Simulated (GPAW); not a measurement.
# Rb2Te (Fm-3m) in GPAW: convergence with smearing function

Aim: find how far smearing function must go before the results for Rb2Te settle, at PBE. This setting moves, with any that are tied to it; all else stays.

All numbers are computed with GPAW 26.7.0; they aren't measurements. Logs are shortened: lines on timing, memory, paths and dates and some standing lists are left out, and cuts for length are marked. The log counts tension as positive stress, the text compression.

## (1) Starting point

It takes space group Fm-3m (No. 225, cubic). The conventional cell has a = 8.562 Å, b = 8.562 Å, c = 8.562 Å, α = 90.00°, β = 90.00°, γ = 90.00°. Around Te (site symmetry m-3m) lie 8 Rb at 3.71 Å. Around Rb (site symmetry -43m) lie 4 Te at 3.71 Å.

The cell comes from a database or a generator and needn't be the stable form of this composition.

## (2) With smearing function fermi-dirac

The input, run.py:

```python
from ase.dft.bandgap import bandgap
from ase.io import read, write
from ase.units import GPa
from gpaw import GPAW, PW

atoms = read('POSCAR')

calc = GPAW(mode=PW(600),
            xc='PBE',
            kpts={'size': (6, 6, 6), 'gamma': True},
            occupations={'name': 'fermi-dirac', 'width': 0.1},
            nbands=22,
            convergence={'density': 1e-05, 'energy': 1e-05},
            maxiter=100,
            txt='gpaw.txt')
atoms.calc = calc
energy = atoms.get_potential_energy()
forces = atoms.get_forces()
stress = atoms.get_stress()
calc.write('gs.gpw')
write('result.traj', atoms)
print(f'Energy: {energy:.6f} eV')
print('Forces (eV/A):')
print(forces.round(4))
print('Stress (GPa):', (stress / GPa).round(3))
print('Fermi level:', round(calc.get_fermi_level(), 4), 'eV')
print(f'Gap: {bandgap(calc)[0]:.4f} eV, direct: {bandgap(calc, direct=True)[0]:.4f} eV')
```

The input, POSCAR:

```
Rb2Te
1.0
    0.0000000000      4.2811044290      4.2811044290
    4.2811044290      0.0000000000      4.2811044290
    4.2811044290      4.2811044290      0.0000000000
Te Rb
1 2
Direct
    0.0000000000      0.0000000000      0.0000000000
    0.7500000000      0.7500000000      0.7500000000
    0.2500000000      0.2500000000      0.2500000000
```

Potentials or basis: GPAW PAW data sets (gpaw-data 1.2.1), pw.

Run with:

```
$ OMP_NUM_THREADS=1 python run.py
```

gpaw.txt:

```text
__  _  _
 | _ |_)|_||  |
 |__||  | ||/\| - 26.7.0

Input parameters:
  mode=PW(ecut=600.0),
  convergence={'density': 1e-05, 'energy': 1e-05},
  kpts=MonkhorstPack(size=(6, 6, 6), gamma=True),
  maxiter=100,
  nbands=22,
  occupations=Occupations(name='fermi-dirac', width=0.1),
  xc=XC(name='PBE')

Diagonalizing LCAO Hamiltonian
Converting LCAO to pw mode

                           Rb

              Rb

       Te

Atoms  # Å, Bohr magnetons
|   | symbol |        x |        y |        z |    initial magnetic moments |
|---|--------|----------|----------|----------|-----------------------------|
| 0 |     Te | 0.000000 | 0.000000 | 0.000000 | ( 0.0000,  0.0000,  0.0000) |
| 1 |     Rb | 6.421657 | 6.421657 | 6.421657 | ( 0.0000,  0.0000,  0.0000) |
| 2 |     Rb | 2.140552 | 2.140552 | 2.140552 | ( 0.0000,  0.0000,  0.0000) |

Unit cell  # Å
| periodic |        x |        y |        z |  lengths |    angles |
|----------|----------|----------|----------|----------|-----------|
|      yes | 0.000000 | 4.281104 | 4.281104 | 6.054396 | 60.000000 |
|      yes | 4.281104 | 0.000000 | 4.281104 | 6.054396 | 60.000000 |
|      yes | 4.281104 | 4.281104 | 0.000000 | 6.054396 | 60.000000 |

Number of symmetries: 48
Symmetry operations  # r_c * U_cc + t_c -> r_c
|    | kind |            matrix            |
|----|------|------------------------------|
|  0 |  σ   |  1, 0, 0,  1, 0,-1,  1,-1, 0 |
|  1 |  C2  |  1, 0, 0,  1,-1, 0,  1, 0,-1 |
|  2 |  E   |  1, 0, 0,  0, 1, 0,  0, 0, 1 |
|  3 |  σ   |  1, 0, 0,  0, 0, 1,  0, 1, 0 |
|  4 |  C4  |  1, 0,-1,  1, 0, 0,  1,-1, 0 |
|  5 |  S6  |  1, 0,-1,  1,-1, 0,  1, 0, 0 |
|  6 |  σ   |  1, 0,-1,  0, 1,-1,  0, 0,-1 |
|  7 |  C3  |  1, 0,-1,  0, 0,-1,  0, 1,-1 |
|  8 |  S6  |  1,-1, 0,  1, 0, 0,  1, 0,-1 |
|  9 |  C4  |  1,-1, 0,  1, 0,-1,  1, 0, 0 |
| 10 |  C3  |  1,-1, 0,  0,-1, 1,  0,-1, 0 |
| 11 |  σ   |  1,-1, 0,  0,-1, 0,  0,-1, 1 |
| 12 |  σ   |  0, 1, 0,  1, 0, 0,  0, 0, 1 |
| 13 |  C4  |  0, 1, 0,  0, 1,-1, -1, 1, 0 |
| 14 |  C3  |  0, 1, 0,  0, 0, 1,  1, 0, 0 |
| 15 |  S6  |  0, 1, 0, -1, 1, 0,  0, 1,-1 |
| 16 |  C2  |  0, 1,-1,  1, 0,-1,  0, 0,-1 |
| 17 |  σ   |  0, 1,-1,  0, 1, 0, -1, 1, 0 |
| 18 |  S4  |  0, 1,-1,  0, 0,-1,  1, 0,-1 |
| 19 |  C4  |  0, 1,-1, -1, 1, 0,  0, 1, 0 |
| 20 |  C3  |  0, 0, 1,  1, 0, 0,  0, 1, 0 |
| 21 |  σ   |  0, 0, 1,  0, 1, 0,  1, 0, 0 |
| 22 |  S6  |  0, 0, 1,  0,-1, 1, -1, 0, 1 |
| 23 |  C4  |  0, 0, 1, -1, 0, 1,  0,-1, 1 |
| 24 |  S4  |  0, 0,-1,  1, 0,-1,  0, 1,-1 |
| 25 |  C3  |  0, 0,-1,  0, 1,-1,  1, 0,-1 |
| 26 |  C2  |  0, 0,-1,  0,-1, 0, -1, 0, 0 |
| 27 |  S6  |  0, 0,-1, -1, 0, 0,  0,-1, 0 |
| 28 |  S4  |  0,-1, 1,  1,-1, 0,  0,-1, 0 |
| 29 |  C4  |  0,-1, 1,  0, 0, 1, -1, 0, 1 |
| 30 |  C2  |  0,-1, 1,  0,-1, 0,  1,-1, 0 |
| 31 |  σ   |  0,-1, 1, -1, 0, 1,  0, 0, 1 |
| 32 |  C3  |  0,-1, 0,  1,-1, 0,  0,-1, 1 |
| 33 |  S6  |  0,-1, 0,  0, 0,-1, -1, 0, 0 |
| 34 |  S4  |  0,-1, 0,  0,-1, 1,  1,-1, 0 |
| 35 |  C2  |  0,-1, 0, -1, 0, 0,  0, 0,-1 |
| 36 |  C2  | -1, 1, 0,  0, 1, 0,  0, 1,-1 |
| 37 |  S6  | -1, 1, 0,  0, 1,-1,  0, 1, 0 |
| 38 |  S4  | -1, 1, 0, -1, 0, 1, -1, 0, 0 |
| 39 |  C3  | -1, 1, 0, -1, 0, 0, -1, 0, 1 |
| 40 |  S6  | -1, 0, 1,  0, 0, 1,  0,-1, 1 |
| 41 |  C2  | -1, 0, 1,  0,-1, 1,  0, 0, 1 |
| 42 |  C3  | -1, 0, 1, -1, 1, 0, -1, 0, 0 |
| 43 |  S4  | -1, 0, 1, -1, 0, 0, -1, 1, 0 |
| 44 |  C2  | -1, 0, 0,  0, 0,-1,  0,-1, 0 |
| 45 |  i   | -1, 0, 0,  0,-1, 0,  0, 0,-1 |
| 46 |  σ   | -1, 0, 0, -1, 1, 0, -1, 0, 1 |
| 47 |  C2  | -1, 0, 0, -1, 0, 1, -1, 1, 0 |

BZ-sampling:
  Number of BZ points: 216
  Number of IBZ points: 16

  Monkhorst-Pack size: [6, 6, 6]
  Monkhorst-Pack shift: [0.08333333333333333, 0.08333333333333333, 0.08333333333333333]

K-points  # in reciprocal-cell coordinates
|     |                                coordinates |     weight |
|-----|--------------------------------------------|------------|
|   0 | (  0.00000000,   0.00000000,   0.00000000) | 0.00462963 |
|   1 | (  0.16666667,   0.16666667,   0.00000000) | 0.02777778 |
|   2 | (  0.16666667,   0.16666667,   0.16666667) | 0.03703704 |
|   3 | (  0.33333333,   0.16666667,   0.16666667) | 0.05555556 |
|   4 | (  0.33333333,   0.33333333,  -0.33333333) | 0.05555556 |
|   5 | (  0.33333333,   0.33333333,   0.00000000) | 0.02777778 |
|   6 | (  0.33333333,   0.33333333,   0.16666667) | 0.11111111 |
|   7 | (  0.33333333,   0.33333333,   0.33333333) | 0.03703704 |
|   8 | (  0.50000000,   0.33333333,  -0.33333333) | 0.11111111 |
|   9 | (  0.50000000,   0.33333333,  -0.16666667) | 0.05555556 |
| ... |                                            |            |
|  15 | (  0.50000000,   0.50000000,   0.50000000) | 0.01851852 |

Plane wave coefficients: 5261
Cutoff: 600.0 eV

Spin-components: 1 (collinear spins)
Bands:           22
Projectors:      15
Spin-degeneracy: 2
Datatype:        complex128

Parallelization:
  kpt:    1
  domain: 1
  band:   1

Density:
  Valence electrons: 24.0
  Components: 1
  Grid points: [35 35 35]
  Charge: 0.0  # |e|

Potential:
  Grid points: [35 35 35]

species:
  Te:
    name:    Tellurium
    Z:       52.0
    valence: 6
    core:    46
    charge:  0.0  # [|e|]
    compensation charges:
      type: gauss
      rc: 0.36  # [Å]
      lmax: 2
    cutoffs:
      filter: 2.09  # [Å]
      core: 3.17  # [Å]
    projectors
    | kind |    occ | energy [eV] | rcut [Å] |
    |------|--------|-------------|----------|
    |   5s |  2.000 |     -15.089 |    1.180 |
    |   5p |  4.000 |      -5.955 |    1.196 |
    |    s |        |      12.123 |    1.180 |
    |    p |        |      21.256 |    1.196 |
    |    d |        |       0.000 |    1.238 |

    Using partial waves for Te as LCAO basis

  Rb:
    name:    Rubidium
    Z:       37.0
    valence: 9
    core:    28
    charge:  0.0  # [|e|]
    compensation charges:
      type: gauss
      rc: 0.38  # [Å]
      lmax: 2
    cutoffs:
      filter: 2.43  # [Å]
      core: 1.99  # [Å]
    projectors
    | kind |    occ | energy [eV] | rcut [Å] |
    |------|--------|-------------|----------|
    |   4s |  2.000 |     -31.879 |    1.376 |
    |   5s |  1.000 |      -2.231 |    1.376 |
    |   4p |  6.000 |     -15.966 |    1.270 |
    |    p |        |      11.245 |    1.270 |
    |    d |        |       0.000 |    1.217 |

    Using partial waves for Rb as LCAO basis

Reference energy: -346997.388280  # eV

eigensolver:
  PPCG
  Converge bands: occupied
  niter=2

density mixing:
  MSR1-Mixer
  Pratt-step length: 0.05
  Maximum mixing coefficient: 0.75
  Old densities: 10
  SVD Regularization: 0.005
  Good broyden scale: 1.0
  Trust region scale: 1.0
  Backstep threshold: 4.0
  History deletion threshold: 6.0
  Fourier metric: weight=20.0, sigma=0.015

occupation numbers:
  Fermi-Dirac:
    width: 0.1000  # eV

poisson solver:
  ecut: 4800.0  # eV

xc functional:
  name: PBE with 2 nearest neighbor stencil

convergence criteria:
- Maximum integral of absolute [dens]ity change: 1e-05 electrons / valence electron
- Maximum [total energy] change in last 3 cyles: 1e-05 eV / valence electron
- Maximum integral of absolute [eigenst]ate change: 4e-08 eV^2 / valence electron
maximum number of iterations: 100

SCF iterations
|iter     | |      energy | eigst |  dens |
|---------|-|-------------|-------|-------|
|iter:   1| |   -8.756861 | -0.84 |       |
|iter:   2| |   -8.604987 | -2.67 | -1.09 |
|iter:   3| |   -8.032485 | -1.92 | -1.13 |
|iter:   4| |   -8.033989 | -3.40 | -1.61 |
|iter:   5| |   -8.036962 | -4.04 | -1.96 |
|iter:   6| |   -8.037177 | -5.34 | -2.77 |
|iter:   7| |   -8.037216 | -6.46 | -3.28 |
|iter:   8| |   -8.037219c| -7.43c| -3.93 |
|iter:   9| |   -8.037220c| -7.55c| -4.78 |
|iter:  10| |   -8.037220c| -8.03c| -5.30c|

Converged in 10 steps
Energy contributions relative to reference atoms: (reference = -346997.388280)

Energy contributions:
  Kinetic:          12.490263
  Coulomb:         -11.260033
  Zero:              0.151546
  External:          0.000000
  Xc:               -9.418986
  Entropy:          -0.000019
  Spinorbit:         0.000000
  ----------------------------
  Free energy:      -8.037229
  Extrapolated:     -8.037220

dipole moment: (-36.441250, -36.441250, -36.441250)  # |e|*Ang

Fermi level: 2.467
Eigenvalues  # (at kpt = [0.000, 0.000, 0.000])
| band index |      eig [eV] | occ [0-2] |
|------------|---------------|-----------|
|          0 |       -25.202 |     2.000 |
|        ... |               |           |
|          4 |        -9.405 |     2.000 |
|          5 |        -9.231 |     2.000 |
|          6 |        -9.231 |     2.000 |
|          7 |        -9.231 |     2.000 |
|          8 |        -7.246 |     2.000 |
|          9 |         1.059 |     2.000 |
[... 8 lines left out ...]
|         18 |         7.908 |     0.000 |
|         19 |         7.908 |     0.000 |
|        ... |               |           |
|         21 |        10.555 |     0.000 |

Gap: 1.914 eV
Transition (v -> c):
  (s=0, k=12, n=11, [0.50, 0.50, 0.00]) -> (s=0, k=0, n=12, [0.00, 0.00, 0.00])
Direct/indirect transitions are different
Direct gap: 2.111 eV
Transition at: (s=0, k=0, n=11, [0.00, 0.00, 0.00])

Forces  # eV/Ang
|        x |        y |        z |
|----------|----------|----------|
|  0.00000 |  0.00000 | -0.00000 |  # Te   0
| -0.00000 |  0.00000 |  0.00000 |  # Rb   1
|  0.00000 | -0.00000 |  0.00000 |  # Rb   2

Stress tensor  # eV/Ang^3
|         x |         y |         z |
|-----------|-----------|-----------|
| -0.000963 |  0.000000 |  0.000000 |
|  0.000000 | -0.000963 |  0.000000 |
|  0.000000 |  0.000000 | -0.000963 |

# Writing to gs.gpw (mode='')
```

stdout:

```text
Energy: -8.037220 eV
Forces (eV/A):
[[ 0.  0. -0.]
 [-0.  0.  0.]
 [ 0. -0.  0.]]
Stress (GPa): [-0.154 -0.154 -0.154  0.     0.     0.   ]
Fermi level: 2.4673 eV
Gap: 1.9145 eV, direct: 2.1113 eV
```

Run time: 31 s. Hardware: 1 thread of Arm Neoverse V2, shared host; peak memory 0.23 GiB.

Results:

```
Free energy            : -8.0372 eV
Pressure               : 0.2 GPa
Band gap on the k mesh : 1.91 eV, indirect (least direct gap 2.11 eV)
```

## (3) With smearing function gaussian

run.py: that of step 2 with these lines changed.

```diff
@@ -10,3 +10,3 @@
             kpts={'size': (6, 6, 6), 'gamma': True},
-            occupations={'name': 'fermi-dirac', 'width': 0.1},
+            occupations={'name': 'methfessel-paxton', 'order': 0, 'width': 0.1},
             nbands=22,
```

POSCAR is that of step 2.

Potentials or basis: GPAW PAW data sets (gpaw-data 1.2.1), pw.

Run with:

```
$ OMP_NUM_THREADS=1 python run.py
```

It took 30 s on 1 thread of Arm Neoverse V2, shared host; peak memory 0.23 GiB.

Results (log left out):

```yaml
Free_energy: -8.0372 eV
Pressure: 0.2 GPa
Band_gap_on_the_k_mesh: 1.91 eV, indirect (least direct gap 2.11 eV)
```

## (4) With smearing function marzari-vanderbilt

run.py: that of step 3 with these lines changed.

```diff
@@ -10,3 +10,3 @@
             kpts={'size': (6, 6, 6), 'gamma': True},
-            occupations={'name': 'methfessel-paxton', 'order': 0, 'width': 0.1},
+            occupations={'name': 'marzari-vanderbilt', 'width': 0.1},
             nbands=22,
```

POSCAR is that of step 3.

Run with:

```
$ OMP_NUM_THREADS=1 python run.py
```

Run time: 30 s. Hardware: 1 thread of Arm Neoverse V2, shared host; peak memory 0.23 GiB.

It converged, with:

```yaml
Free_energy: -8.0211 eV
Pressure: 0.1 GPa
Band_gap_on_the_k_mesh: 1.92 eV, indirect (least direct gap 2.11 eV)
```

## (5) With smearing function methfessel-paxton

run.py: that of step 4 with these lines changed.

```diff
@@ -10,3 +10,3 @@
             kpts={'size': (6, 6, 6), 'gamma': True},
-            occupations={'name': 'marzari-vanderbilt', 'width': 0.1},
+            occupations={'name': 'methfessel-paxton', 'width': 0.1, 'order': 1},
             nbands=22,
```

POSCAR is that of step 4.

Run with:

```
$ OMP_NUM_THREADS=1 python run.py
```

Run time: 31 s. Hardware: 1 thread of Arm Neoverse V2, shared host; peak memory 0.23 GiB.

The run converged. Its results:

```yaml
Free_energy: -8.0372 eV
Pressure: 0.2 GPa
Band_gap_on_the_k_mesh: 1.91 eV, indirect (least direct gap 2.11 eV)
```

## (6) With smearing function tetrahedron-method

run.py: that of step 5 with these lines changed.

```diff
@@ -10,3 +10,3 @@
             kpts={'size': (6, 6, 6), 'gamma': True},
-            occupations={'name': 'methfessel-paxton', 'width': 0.1, 'order': 1},
+            occupations={'name': 'tetrahedron-method'},
             nbands=22,
```

POSCAR is that of step 5.

Potentials or basis: GPAW PAW data sets (gpaw-data 1.2.1), pw.

Run with:

```
$ OMP_NUM_THREADS=1 python run.py
```

Run time: 30 s. Hardware: 1 thread of Arm Neoverse V2, shared host; peak memory 0.23 GiB.

Results (log left out):

```
Free energy            : -8.0372 eV
Pressure               : 0.2 GPa
Band gap on the k mesh : 1.91 eV, indirect (least direct gap 2.11 eV)
```

## (7) With smearing function improved-tetrahedron-method

run.py: that of step 6 with these lines changed.

```diff
@@ -10,3 +10,3 @@
             kpts={'size': (6, 6, 6), 'gamma': True},
-            occupations={'name': 'tetrahedron-method'},
+            occupations={'name': 'improved-tetrahedron-method'},
             nbands=22,
```

POSCAR is that of step 6.

Run with:

```
$ OMP_NUM_THREADS=1 python run.py
```

It took 31 s on 1 thread of Arm Neoverse V2, shared host; peak memory 0.23 GiB.

The run converged. Its results:

| Property | Result |
| --- | --- |
| Free energy | -8.0372 eV |
| Pressure | 0.2 GPa |
| Band gap on the k mesh | 1.91 eV, indirect (least direct gap 2.11 eV) |

## (8) The series at a glance

```csv
smearing function,"energy less the tightest run, at zero smearing (meV/atom)",pressure (GPa),SCF cycles,CPU time (s),peak memory (GiB)
fermi-dirac,0.00,0.15,10,31,0.23
gaussian,0.00,0.15,10,30,0.23
marzari-vanderbilt,5.38,0.11,10,30,0.23
methfessel-paxton,0.00,0.15,10,31,0.23
tetrahedron-method,0.00,0.15,10,30,0.23
improved-tetrahedron-method,0.00,0.15,10,31,0.23
```

Against the tightest run, the energy stays within 1 meV/atom from methfessel-paxton on; the pressure stays within 0.1 GPa from fermi-dirac on. The tightest run that finished is the yardstick and may itself not be fully converged.

Caveats: spin-orbit coupling is left out, which moves the levels of the heavy elements.
